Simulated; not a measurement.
## Quadrupolar parameters in Ti₆O

The cell is a structure deposited in the COD, taken as it stands.

```yaml
crystal:
  lattice:
    - [5.14000, 0.00000, 0.00000]
    - [-2.57000, 4.45137, 0.00000]
    - [0.00000, 0.00000, 9.48000]
  atoms:
    - { symbol: Ti, position: [0.66673, 0.99997, 0.12500] }
    - { symbol: Ti, position: [0.00003, 0.66677, 0.12500] }
    - { symbol: Ti, position: [0.33323, 0.33327, 0.12500] }
    - { symbol: Ti, position: [0.99997, 0.66673, 0.62500] }
    - { symbol: Ti, position: [0.66677, 0.00003, 0.62500] }
    - { symbol: Ti, position: [0.33327, 0.33323, 0.62500] }
    - { symbol: Ti, position: [0.33327, 0.00003, 0.87500] }
    - { symbol: Ti, position: [0.99997, 0.33323, 0.87500] }
    - { symbol: Ti, position: [0.66677, 0.66673, 0.87500] }
    - { symbol: Ti, position: [0.00003, 0.33327, 0.37500] }
    - { symbol: Ti, position: [0.33323, 0.99997, 0.37500] }
    - { symbol: Ti, position: [0.66673, 0.66677, 0.37500] }
    - { symbol: O, position: [0.33333, 0.66667, 0.75000] }
    - { symbol: O, position: [0.66667, 0.33333, 0.25000] }
```

Atoms are numbered from 1 in the order listed; like atoms form one site, named after its first atom.

Level of theory: DFT, PBE, plane waves and PAW (field gradients read without the response of the frozen cores, which leaves them typically 4 to 6 % off), scalar-relativistic, 420 eV cutoff, Γ-centred 7×7×4 k-points, Fermi–Dirac smearing 0.05 eV.

C_Q = eQV_zz/h, which is 24.18 MHz for Q = 1 b and V_zz = 10²¹ V/m²; η = (V_xx − V_yy)/V_zz. Directions are in the Cartesian axes of the cell vectors above, for the atom listed; none is given where the gradient is under 0.02 or η is above 0.95.

```
site  first atom     first shell  V_zz (10²¹ V/m²)     η  direction of V_zz (x, y, z)
  Ti           1   1 O at 2.08 Å             -2.29  0.40              -0.55 0.79 0.29
   O          13  6 Ti at 2.08 Å             -0.57  0.00               0.00 0.00 1.00
```

An axis of threefold or higher order runs through O, so V_zz lies along it and η is zero.

The largest force is 0.6 eV/Å, so the atoms aren't at the calculated equilibrium and relaxing them would move these values. With no gap above 0.1 eV, as in a metal, the gradients converge slowly in k; expect changes of a tenth or more on a denser mesh. Semilocal functionals can leave a metal where correlation in the d or f shell opens a gap in the real compound, and that would change the values at and beside Ti.

The run took 11 s of wall time (11 s of CPU time) and 0.76 GiB at its peak, on 1 thread of AMD EPYC 9R45 (Zen 5) (x86_64; 16 cores open to the job, memory cap 3.0 GiB, no GPU), a shared host with a load of 0.2 a core.
